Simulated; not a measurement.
# TaAlO4: properties at the relaxed cell

One table from this session's results is given with a row withheld; the runs are named, their logs left out.

Computed with an electronic-structure code (DFT r2SCAN, scalar-relativistic, plane waves, PAW, unless a step's input says otherwise).

### The system as given

It takes space group Cmmm (No. 65, orthorhombic). Conventional cell: a = 6.379 Å, b = 6.497 Å, c = 2.987 Å, α = 90.00°, β = 90.00°, γ = 90.00°. Ta (site symmetry mmm) has 6 O at 1.97 to 1.99 Å as nearest neighbours. Al (site symmetry mmm) is surrounded by 6 O at 1.93 to 1.94 Å. Around O (site symmetry 2mm) lie 2 Al at 1.93 Å and 1 Ta at 1.97 Å. O (site symmetry m2m) is surrounded by 1 Al at 1.94 Å and 2 Ta at 1.99 Å.

As a file:

```
CELL_PARAMETERS angstrom
3.18970 -3.24833 0.00000
3.18970 3.24833 0.00000
0.00000 0.00000 2.98704
ATOMIC_POSITIONS crystal
Ta 0.00000 0.00000 0.00000
Al 0.50000 0.50000 0.50000
O 0.69172 0.69172 0.00000
O 0.79865 0.20135 0.50000
O 0.20135 0.79865 0.50000
O 0.30828 0.30828 0.00000
```

It goes back to an entry of the Materials Project, which need not be the stable form.

It is the result of an earlier relaxation at this level (volume 10.32 Å³/atom; gap on the mesh: 2.41 eV).

The first run:

input.yaml reads:

```yaml
crystal:
  lattice:
    - [3.1574767475, -3.2155124353, 0.0]
    - [3.1574767475, 3.2155124353, 0.0]
    - [0.0, 0.0, 2.9568656536]
  atoms:
    - { symbol: Ta, position: [0.0, 0.0, 0.0] }
    - { symbol: Al, position: [0.5, 0.5, 0.5] }
    - { symbol: O, position: [0.6917187424, 0.6917187424, 0.0] }
    - { symbol: O, position: [0.7986535039, 0.2013464961, 0.5] }
    - { symbol: O, position: [0.2013464961, 0.7986535039, 0.5] }
    - { symbol: O, position: [0.3082812576, 0.3082812576, 0.0] }
basis:
  ecutwfc: 500
kpoints:
  mp_grid: { grid: [6, 6, 10] }
hamiltonian:
  xc: r2scan
scf:
  occupations: { method: gaussian, width: 0.02 }
output:
  forces: true
  stress: true
  eigenvalues: true
relax:
  adjacent_minimum: "off"
  f_tol: 0.01
  max_steps: 30
  cell: { stress_tol: 0.1, fix: [volume] }
```

Among the steps run: Volume × 0.97; Point at V/V0 = 1.03; The cell scaled to 0.94 of its volume; Point at V/V0 = 1.06.

One of the session's tables, all rows but one given; the rest of the session is left out.

It belongs to the step «Fit of the equation of state». 

| volume (Å³/atom) | energy above the lowest point (meV/atom) | pressure (GPa) | gap on the mesh (eV) |
| --- | --- | --- | --- |
| 9.697 | 30.5 | 16.79 | 2.42 |
| 10.007 | 7.2 | 7.65 | 2.40 |
| 10.316 | 0.0 | 0.02 | 2.41 |
| 10.626 | ? | ? | ? |
| 10.935 | 23.3 | -11.15 | 2.47 |

Estimate the missing values for volume (Å³/atom) = 10.626.

Worked estimate for «energy above the lowest point (meV/atom)». A straight line through the neighbours (10.316, 0.0) and (10.935, 23.3) gives 0.0 + (23.3 − 0.0) × (10.626 − 10.316) / (10.935 − 10.316) = 11.7; a parabola fitted to 3 rows on both sides gives 5.4.

**Answer.** energy above the lowest point (meV/atom): 6.2; pressure (GPa): -6.24; gap on the mesh (eV): 2.43. In «energy above the lowest point (meV/atom)» the line misses by +5.5 and the parabola by -0.8.

Wall times with 6 atoms in the input, where recorded: r2SCAN fixed-volume relaxation (4 runs), 97 s to 1.8 min each; r2SCAN cell relaxation, 1.8 min. They ran on one thread (processor not recorded). The times give a sense of scale, and aren't a controlled comparison. The program was a development build.
